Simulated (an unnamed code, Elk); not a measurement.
Files that Elk wrote for BeSe, in atomic units. All numbers below come from DFT, PBE, all-electron APW+lo, Dirac cores, scalar-relativistic bands (Elk 11.2.3 with local patches).

```
CELL_PARAMETERS angstrom
0.00000 2.53500 2.53500
2.53500 0.00000 2.53500
2.53500 2.53500 0.00000
ATOMIC_POSITIONS crystal
Be 0.00000 0.00000 0.00000
Se 0.75000 0.75000 0.75000
```

The cell comes from COD entry 9008837, which wasn't checked; take it as a given geometry. It differs from other determinations.

The runs use a Γ-centred 8×8×8 k mesh, Fermi–Dirac smearing of 0.0136 eV, R·Kmax = 8 on the mean sphere radius, lmax = 10, no spin polarisation; the unnamed code's LAPW agrees with Elk's plain run of this crystal within 0.15 eV in the gap (where the two part, Elk's levels and gaps are left out).

LINENGY.OUT

```
Species : 1 (Be), atom : 1
 APW functions :
  l = 0, energy derivative = 0 :   0.1500000000    
  l = 1, energy derivative = 0 :   0.1500000000    
  l = 2, energy derivative = 0 :   0.1500000000    
  l = 3, energy derivative = 0 :   0.1500000000    
  l = 4, energy derivative = 0 :   0.1500000000    
  l = 5, energy derivative = 0 :   0.1500000000    
  l = 6, energy derivative = 0 :   0.1500000000    
  l = 7, energy derivative = 0 :   0.1500000000    
  l = 8, energy derivative = 0 :   0.1500000000    
  l = 9, energy derivative = 0 :   0.1500000000    
  l = 10, energy derivative = 0 :   0.1500000000    
 local-orbital functions :
  l.o. = 1, l = 0, energy derivative = 0 :   0.1500000000    
  l.o. = 1, l = 0, energy derivative = 1 :   0.1500000000    
  l.o. = 2, l = 1, energy derivative = 0 :   0.1500000000    
  l.o. = 2, l = 1, energy derivative = 1 :   0.1500000000    
  l.o. = 3, l = 1, energy derivative = 0 :   0.1500000000    
  l.o. = 3, l = 1, energy derivative = 1 :   0.1500000000    
  l.o. = 3, l = 1, energy derivative = 2 :   0.1500000000    
Species : 2 (Se), atom : 1
 APW functions :
  l = 0, energy derivative = 0 :   0.1500000000    
  l = 1, energy derivative = 0 :   0.1500000000    
  l = 2, energy derivative = 0 :   0.1500000000    
  l = 3, energy derivative = 0 :   0.1500000000    
  l = 4, energy derivative = 0 :   0.1500000000    
  l = 5, energy derivative = 0 :   0.1500000000    
  l = 6, energy derivative = 0 :   0.1500000000    
  l = 7, energy derivative = 0 :   0.1500000000    
  l = 8, energy derivative = 0 :   0.1500000000    
  l = 9, energy derivative = 0 :   0.1500000000    
  l = 10, energy derivative = 0 :   0.1500000000    
 local-orbital functions :
  l.o. = 1, l = 0, energy derivative = 0 :   0.1500000000    
  l.o. = 1, l = 0, energy derivative = 1 :   0.1500000000    
  l.o. = 2, l = 1, energy derivative = 0 :   0.1500000000    
  l.o. = 2, l = 1, energy derivative = 1 :   0.1500000000    
  l.o. = 3, l = 2, energy derivative = 0 :   0.1500000000    
  l.o. = 3, l = 2, energy derivative = 1 :   0.1500000000    
  l.o. = 4, l = 2, energy derivative = 0 :   0.1500000000    
  l.o. = 4, l = 2, energy derivative = 0 :   -1.528637560    
  l.o. = 5, l = 0, energy derivative = 0 :   0.1500000000    
  l.o. = 5, l = 0, energy derivative = 0 :   0.1041649899E-01
  l.o. = 6, l = 2, energy derivative = 0 :   0.1500000000    
  l.o. = 6, l = 2, energy derivative = 1 :   0.1500000000    
  l.o. = 6, l = 2, energy derivative = 2 :   0.1500000000
```

EVALCORE.OUT

```
Species :    1 (Be), atom :    1
 n =  1, l =  0, k =  1 :   -3.472889191    
Species :    2 (Se), atom :    1
 n =  1, l =  0, k =  1 :   -458.9783300    
 n =  2, l =  0, k =  1 :   -58.61247762    
 n =  2, l =  1, k =  1 :   -52.53603017    
 n =  2, l =  1, k =  2 :   -51.00136932    
 n =  3, l =  0, k =  1 :   -7.419892077    
 n =  3, l =  1, k =  1 :   -5.342252307    
 n =  3, l =  1, k =  2 :   -5.126494827
```

Task: The reference level, the valence-band top, lies at 0.18955 Ha. How far below it, in eV, is the 1s level of the first atom?

Result: 99.66 eV.

Wall times with 2 atoms in the input: unnamed code, 12 s on one thread (processor not recorded). Some hosts were shared, so the times are rough. The unnamed code was a development build.
